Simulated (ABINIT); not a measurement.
# In2Au (Fm-3m) in ABINIT: a series of runs

The runs below take In2Au through single point, with PBEsol.

All numbers are computed with ABINIT 10.8.3 (patched build); they aren't measurements. Logs are shortened: lines on timing, memory, paths and dates and some standing lists are left out, and cuts for length are marked. The log counts tension as positive stress, the text compression.

## (1) Starting point

The structure is cubic, space group Fm-3m (No. 225). The conventional cell has a = 6.502 Å, b = 6.502 Å, c = 6.502 Å, α = 90.00°, β = 90.00°, γ = 90.00°. Au (site symmetry m-3m) is surrounded by 8 In at 2.82 Å. Around In (site symmetry -43m) lie 4 Au at 2.82 Å.

## (2) Single point, PBEsol

run.abi reads:

```
# Pseudopotentials
pp_dirpath "./"
pseudos "Au.upf, In.upf"

# Structure
acell 3*1.0
rprim
     0.0000000000     6.1434996312     6.1434996312
     6.1434996312     0.0000000000     6.1434996312
     6.1434996312     6.1434996312     0.0000000000
ntypat 2
znucl 79 49
natom 3
typat 1 2 2
xred
     0.0000000000     0.0000000000     0.0000000000
     0.7500000000     0.7500000000     0.7500000000
     0.2500000000     0.2500000000     0.2500000000

# Plane-wave basis
ecut 38.0

# k points
kptopt 1
ngkpt 7 7 7
nshiftk 1
shiftk 0.0 0.0 0.0

# Exchange and correlation
ixc -116133

# Bands and occupations
nband 27
occopt 3
tsmear 0.00183747

# SCF cycle
nstep 100
tolvrs 1.0e-10

# Output
iomode 3
prtwf 0
prtden 0
prteig 0
prtebands 0
```

Potentials or basis: PseudoDojo NC SR PBEsol v0.4.1 standard.

Command:

```sh
$ abinit run.abi > log 2>&1
```

run.abo:

```text
.Version 10.8.3 of ABINIT
 Symmetries : space group Fm -3 m (#225); Bravais cF (face-center cubic)
================================================================================
 Values of the parameters that define the memory need of the present run
     intxc =       0    ionmov =       0      iscf =       7    lmnmax =       7
     lnmax =       7     mgfft =      50  mpssoang =       4    mqgrid =    3001
     natom =       3  nloc_mem =       1    nspden =       1   nspinor =       1
    nsppol =       1      nsym =      48    n1xccc =    2501    ntypat =       2
    occopt =       3   xclevel =       2
       mpw =        5210          nfft =      125000          nkpt =          20
================================================================================
================================================================================

--------------------------------------------------------------------------------
------------- Echo of variables that govern the present computation ------------
--------------------------------------------------------------------------------
 -outvars: echo values of preprocessed input variables --------
            acell      1.0000000000E+00  1.0000000000E+00  1.0000000000E+00 Bohr
              amu      1.96966540E+02  1.14820000E+02
             ecut      3.80000000E+01 Hartree
              ixc     -116133
         kptrlatt        7    0    0      0    7    0      0    0    7
          kptrlen      6.08175435E+01
            natom           3
            nband          27
            ngfft          50      50      50
             nkpt          20
            nstep         100
             nsym          48
           ntypat           2
           occopt           3
           prtden           0
        prtebands           0
           prteig           0
            prtwf           0
            rprim      0.0000000000E+00  6.1434996312E+00  6.1434996312E+00
                       6.1434996312E+00  0.0000000000E+00  6.1434996312E+00
                       6.1434996312E+00  6.1434996312E+00  0.0000000000E+00
          spgroup         225
           tolvrs      1.00000000E-10
           tsmear      1.83747000E-03 Hartree
            typat      1  2  2
           xangst      0.0000000000E+00  0.0000000000E+00  0.0000000000E+00
                       4.8764999967E+00  4.8764999967E+00  4.8764999967E+00
                       1.6254999989E+00  1.6254999989E+00  1.6254999989E+00
            xcart      0.0000000000E+00  0.0000000000E+00  0.0000000000E+00
                       9.2152494468E+00  9.2152494468E+00  9.2152494468E+00
                       3.0717498156E+00  3.0717498156E+00  3.0717498156E+00
             xred      0.0000000000E+00  0.0000000000E+00  0.0000000000E+00
                       7.5000000000E-01  7.5000000000E-01  7.5000000000E-01
                       2.5000000000E-01  2.5000000000E-01  2.5000000000E-01
            znucl       79.00000   49.00000

================================================================================

 chkinp: Checking input parameters for consistency.

================================================================================
== DATASET  1 ==================================================================

--- !DatasetInfo
iteration_state: {dtset: 1, }
dimensions: {natom: 3, nkpt: 20, mband: 27, nsppol: 1, nspinor: 1, nspden: 1, mpw: 5210, }
cutoff_energies: {ecut:  38.0, pawecutdg:  -1.0, }
electrons: {nelect:   4.50000000E+01, charge:   0.00000000E+00, occopt:   3.00000000E+00, tsmear:   1.83747000E-03, }
meta: {optdriver: 0, ionmov: 0, optcell: 0, iscf: 7, paral_kgb: 0, }
...

 Real(R)+Recip(G) space primitive vectors, cartesian coordinates (Bohr,Bohr^-1):
 R(1)=  0.0000000  6.1434996  6.1434996  G(1)= -0.0813868  0.0813868  0.0813868
 R(2)=  6.1434996  0.0000000  6.1434996  G(2)=  0.0813868 -0.0813868  0.0813868
 R(3)=  6.1434996  6.1434996  0.0000000  G(3)=  0.0813868  0.0813868 -0.0813868
 Unit cell volume ucvol=  4.6374315E+02 bohr^3
 Angles (23,13,12)=  6.00000000E+01  6.00000000E+01  6.00000000E+01 degrees

 getcut: wavevector=  0.0000  0.0000  0.0000  ngfft=  50  50  50
         ecut(hartree)=     38.000   => boxcut(ratio)=   2.07470

--- Pseudopotential description ------------------------------------------------
- pspini: atom type   1  psp file is ./Au.upf
12 -116133 3 -1 1340                          pspcod,pspxc,lmax,lloc,mmax
     nproj     2     2     2     1

- pspini: atom type   2  psp file is ./In.upf
12 -116133 2 -1 1940                          pspcod,pspxc,lmax,lloc,mmax
     nproj     2     2     2     0

   3.71605402E+03                                ecore*ucvol(ha*bohr**3)
--------------------------------------------------------------------------------

================================================================================

--- !BeginCycle
iteration_state: {dtset: 1, }
solver: {iscf: 7, nstep: 100, nline: 4, wfoptalg: 0, }
tolerances: {tolvrs: 1.00E-10, }
...

     iter   Etot(hartree)      deltaE(h)  residm     vres2
 ETOT  1  -278.53438225687    -2.785E+02 4.875E-01 1.620E+03
 ETOT  2  -279.66706059753    -1.133E+00 3.862E-02 2.906E+03
 ETOT  3  -280.01737371141    -3.503E-01 1.074E-02 2.264E+02
 ETOT  4  -280.03630275860    -1.893E-02 2.693E-03 6.914E+01
 ETOT  5  -280.04438259529    -8.080E-03 8.933E-04 4.893E-01
 ETOT  6  -280.04433563717     4.696E-05 1.010E-03 9.680E-01
 ETOT  7  -280.04444296932    -1.073E-04 3.032E-04 3.719E-02
 ETOT  8  -280.04444710643    -4.137E-06 5.533E-04 8.861E-04
 ETOT  9  -280.04444719925    -9.282E-08 1.136E-04 8.298E-05
 ETOT 10  -280.04444720873    -9.476E-09 2.963E-04 5.620E-08
 ETOT 11  -280.04444720873    -4.434E-12 4.666E-05 8.856E-10
 ETOT 12  -280.04444720873     3.695E-12 1.245E-04 3.566E-10
 ETOT 13  -280.04444720874    -6.310E-12 3.210E-05 9.887E-12

 At SCF step   13       vres2   =  9.89E-12 < tolvrs=  1.00E-10 =>converged.

 Cartesian components of stress tensor (hartree/bohr^3)
  sigma(1 1)= -5.60705744E-05  sigma(3 2)=  0.00000000E+00
  sigma(2 2)= -5.60705744E-05  sigma(3 1)=  0.00000000E+00
  sigma(3 3)= -5.60705744E-05  sigma(2 1)=  0.00000000E+00

--- !ResultsGS
iteration_state: {dtset: 1, }
comment   : Summary of ground state results
lattice_vectors:
- [  0.0000000,   6.1434996,   6.1434996, ]
- [  6.1434996,   0.0000000,   6.1434996, ]
- [  6.1434996,   6.1434996,   0.0000000, ]
lattice_lengths: [   8.68822,    8.68822,    8.68822, ]
lattice_angles: [ 60.000,  60.000,  60.000, ] # degrees, (23, 13, 12)
lattice_volume:   4.6374315E+02
convergence: {deltae: -6.310E-12, res2:  9.887E-12, residm:  3.210E-05, diffor: null, }
etotal    :  -2.80044447E+02
entropy   :   0.00000000E+00
fermie    :   3.02549761E-01
cartesian_stress_tensor: # hartree/bohr^3
- [ -5.60705744E-05,   0.00000000E+00,   0.00000000E+00, ]
- [  0.00000000E+00,  -5.60705744E-05,   0.00000000E+00, ]
- [  0.00000000E+00,   0.00000000E+00,  -5.60705744E-05, ]
pressure_GPa:   1.6497E+00
xred      :
- [  0.0000E+00,   0.0000E+00,   0.0000E+00, Au]
- [  7.5000E-01,   7.5000E-01,   7.5000E-01, In]
- [  2.5000E-01,   2.5000E-01,   2.5000E-01, In]
cartesian_forces: # hartree/bohr
- [ -7.98969341E-31,   3.42415432E-31,   1.14138477E-31, ]
- [  2.28276955E-30,  -1.36966173E-30,  -2.28276955E-31, ]
- [ -1.48380021E-30,   1.02724630E-30,   1.14138477E-31, ]
force_length_stats: {min:   8.76714280E-31, max:   2.67191325E-30, mean:   1.78564036E-30, }
...

 Integrated electronic density in atomic spheres:
 ------------------------------------------------
 Atom  Sphere_radius  Integrated_density
    1        2.00000         15.53677285
    2        2.00000          9.88757584
    3        2.00000          9.88757584
================================================================================

 ----iterations are completed or convergence reached----

 Mean square residual over all n,k,spin=   15.075E-08; max=  32.098E-06
 reduced coordinates (array xred) for    3 atoms
       0.000000000000      0.000000000000      0.000000000000
       0.750000000000      0.750000000000      0.750000000000
       0.250000000000      0.250000000000      0.250000000000
 rms dE/dt=  7.8083E-30; max dE/dt=  1.2622E-29; dE/dt below (all hartree)
    1       0.000000000000      0.000000000000      0.000000000000
    2       0.000000000000     -0.000000000000     -0.000000000000
    3      -0.000000000000      0.000000000000      0.000000000000

 cartesian coordinates (angstrom) at end:
    1      0.00000000000000     0.00000000000000     0.00000000000000
    2      4.87649999672476     4.87649999672476     4.87649999672476
    3      1.62549999890825     1.62549999890825     1.62549999890825

 cartesian forces (hartree/bohr) at end:
    1     -0.00000000000000     0.00000000000000     0.00000000000000
    2      0.00000000000000    -0.00000000000000    -0.00000000000000
    3     -0.00000000000000     0.00000000000000     0.00000000000000
 frms,max,avg= 1.1144343E-30 2.2827695E-30   0.000E+00  0.000E+00  0.000E+00 h/b

 cartesian forces (eV/Angstrom) at end:
    1     -0.00000000000000     0.00000000000000     0.00000000000000
    2      0.00000000000000    -0.00000000000000    -0.00000000000000
    3     -0.00000000000000     0.00000000000000     0.00000000000000
 frms,max,avg= 5.7306515E-29 1.1738473E-28   0.000E+00  0.000E+00  0.000E+00 e/A
 length scales=  1.000000000000  1.000000000000  1.000000000000 bohr
              =  0.529177210544  0.529177210544  0.529177210544 angstroms
 Fermi (or HOMO) energy (hartree) =   0.30255   Average Vxc (hartree)=  -0.41913
 Eigenvalues (hartree) for nkpt=  20  k points:
 kpt#   1, nband= 27, wtk=  0.00292, kpt=  0.0000  0.0000  0.0000 (reduced coord)
  -3.61658   -1.82636   -1.82636   -1.82636   -0.24565   -0.24565   -0.24000   -0.24000
  -0.24000   -0.22973   -0.22973   -0.22973   -0.22228   -0.22228   -0.06803    0.09398
   0.09398    0.09398    0.12619    0.12619    0.31171    0.41548    0.41548    0.41548
   0.43902    0.43902    0.43902
      occupation numbers for kpt#   1
   2.00000    2.00000    2.00000    2.00000    2.00000    2.00000    2.00000    2.00000
   2.00000    2.00000    2.00000    2.00000    2.00000    2.00000    2.00000    2.00000
   2.00000    2.00000    2.00000    2.00000    0.01362    0.00000    0.00000    0.00000
   0.00000    0.00000    0.00000
 prteigrs : prtvol=0 or 1, do not print more k-points.

--- !EnergyTerms
iteration_state     : {dtset: 1, }
comment             : Components of total free energy in Hartree
kinetic             :  1.25988338300852E+02
hartree             :  6.66014483531294E+01
xc                  : -6.48197981006446E+01
Ewald energy        : -1.77645532080018E+02
psp_core            :  8.01317288612673E+00
local_psp           : -2.11141615395556E+02
non_local_psp       : -2.70399347138937E+01
internal            : -2.80043920750004E+02
'-kT*entropy'       : -5.26458731442356E-04
total_energy        : -2.80044447208735E+02
total_energy_eV     : -7.62039761903914E+03
band_energy         : -2.07302328070501E+01
...

 Cartesian components of stress tensor (hartree/bohr^3)
  sigma(1 1)= -5.60705744E-05  sigma(3 2)=  0.00000000E+00
  sigma(2 2)= -5.60705744E-05  sigma(3 1)=  0.00000000E+00
  sigma(3 3)= -5.60705744E-05  sigma(2 1)=  0.00000000E+00

-Cartesian components of stress tensor (GPa)         [Pressure=  1.6497E+00 GPa]
- sigma(1 1)= -1.64965325E+00  sigma(3 2)=  0.00000000E+00
- sigma(2 2)= -1.64965325E+00  sigma(3 1)=  0.00000000E+00
- sigma(3 3)= -1.64965325E+00  sigma(2 1)=  0.00000000E+00

== END DATASET(S) ==============================================================
================================================================================

 -outvars: echo values of variables after computation  --------
            acell      1.0000000000E+00  1.0000000000E+00  1.0000000000E+00 Bohr
           etotal     -2.8004444721E+02
            fcart     -7.9896934148E-31  3.4241543206E-31  1.1413847735E-31
                       2.2827695471E-30 -1.3696617282E-30 -2.2827695471E-31
                      -1.4838002056E-30  1.0272462962E-30  1.1413847735E-31
            rprim      0.0000000000E+00  6.1434996312E+00  6.1434996312E+00
                       6.1434996312E+00  0.0000000000E+00  6.1434996312E+00
                       6.1434996312E+00  6.1434996312E+00  0.0000000000E+00
           strten     -5.6070574377E-05 -5.6070574377E-05 -5.6070574377E-05
                       0.0000000000E+00  0.0000000000E+00  0.0000000000E+00
           xangst      0.0000000000E+00  0.0000000000E+00  0.0000000000E+00
                       4.8764999967E+00  4.8764999967E+00  4.8764999967E+00
                       1.6254999989E+00  1.6254999989E+00  1.6254999989E+00
             xred      0.0000000000E+00  0.0000000000E+00  0.0000000000E+00
                       7.5000000000E-01  7.5000000000E-01  7.5000000000E-01
                       2.5000000000E-01  2.5000000000E-01  2.5000000000E-01
 Calculation completed.
```

Run time: 97 s. Hardware: 1 thread of Intel Xeon 6975P-C (Granite Rapids), shared host; peak memory 0.13 GiB.

What came out:

* Free energy: -7620.3976 eV
* Pressure: 1.6 GPa
* Band gap on the k mesh: none (metal or under the smearing width)
* Valence electrons inside the program's atomic spheres: Au 15.54; In 9.89

Levels at points of the mesh, in eV from the Fermi level:
| k point | band 18 | band 19 | band 20 | band 21 | band 22 | band 23 | band 24 | band 25 | band 26 | band 27 |
| --- | --- | --- | --- | --- | --- | --- | --- | --- | --- | --- |
| (0.00, 0.00, 0.00) | -5.68 | -4.80 | -4.80 | 0.25 | 3.07 | 3.07 | 3.07 | 3.71 | 3.71 | 3.71 |

Spin-orbit coupling is left out, which matters for the levels of Au.

## (3) Single point, PBEsol

Edit run.abi of step 2 so:

```diff
@@ -20,3 +20,3 @@
 # Plane-wave basis
-ecut 38.0
+ecut 41.0
 
@@ -32,3 +32,3 @@
 # Bands and occupations
-nband 27
+nband 37
 occopt 3
```

Potentials or basis: PseudoDojo NC SR PBEsol v0.4 stringent.

Command:

```sh
$ abinit run.abi > log 2>&1
```

It took 2.3 min on 1 thread of Intel Xeon 6975P-C (Granite Rapids), shared host; peak memory 0.17 GiB.

The run converged. Its results:

```
Free energy                                           : -14858.0196 eV
Pressure                                              : 1.5 GPa
Band gap on the k mesh                                : none (metal or under the smearing width)
Valence electrons inside the program's atomic spheres : Au 15.57; In 17.87
```

Levels at points of the mesh, in eV from the Fermi level:
```csv
k point,band 26,band 27,band 28,band 29,band 30,band 31,band 32,band 33,band 34,band 35
"(0.00, 0.00, 0.00)",-5.68,-4.80,-4.80,0.26,3.07,3.07,3.07,3.71,3.71,3.71
```

The run has no spin-orbit coupling, so splittings on Au are missing.

## (4) Single point, PBEsol

Edit run.abi of step 3 so:

```diff
@@ -2,3 +2,3 @@
 pp_dirpath "./"
-pseudos "Au.upf, In.upf"
+pseudos "Au.GGA_PBE-JTH.xml, In.GGA_PBE-JTH.xml"
 
@@ -20,3 +20,5 @@
 # Plane-wave basis
-ecut 41.0
+ecut 22.0
+pawecutdg 44.0
+pawxcdev 0
 
@@ -32,3 +34,3 @@
 # Bands and occupations
-nband 37
+nband 23
 occopt 3
@@ -38,3 +40,3 @@
 nstep 100
-tolvrs 1.0e-10
+tolvrs 1.0e-9
```

Potentials or basis: JTH PAW PBE v2.0.

Command:

```sh
$ abinit run.abi > log 2>&1
```

Wall time 56 s (1 thread of Intel Xeon 6975P-C (Granite Rapids), shared host); peak memory 0.16 GiB.

Results (log left out):

```yaml
Free_energy: -4090.0953 eV
Pressure: 1.4 GPa
Band_gap_on_the_k_mesh: none (metal or under the smearing width)
Valence_electrons_inside_the_program's_atomic_spheres: Au 9.60; In 11.19
```

Levels at points of the mesh, in eV from the Fermi level:
```csv
k point,band 14,band 15,band 16,band 17,band 18,band 19,band 20,band 21,band 22,band 23
"(0.00, 0.00, 0.00)",-5.69,-4.81,-4.81,0.27,3.05,3.05,3.05,3.72,3.72,3.72
```

Caveat: the PAW data sets were made with another functional, which shifts forces and pressure a little. Spin-orbit coupling is left out, which matters for the levels of Au.

## (5) Summary

| potentials or basis | cutoff (eV) | fine-grid cutoff | gap on the mesh (eV) | pressure (GPa) |
| --- | --- | --- | --- | --- |
| PseudoDojo NC SR PBEsol v0.4.1 standard | 1034 | - | none | 1.6 |
| PseudoDojo NC SR PBEsol v0.4 stringent | 1116 | - | none | 1.5 |
| JTH PAW PBE v2.0 | 599 | 1197.3 eV | none | 1.4 |

Alike in all rows: task single point; level PBEsol; no spin polarisation; cell as given; k mesh 7 × 7 × 7; smearing fermi-dirac 0.05 eV.

Caveats: the PAW data sets were made with another functional, which shifts forces and pressure a little (some runs).

Total energies depend on the potentials used, so only differences within one code and one set of settings carry meaning.
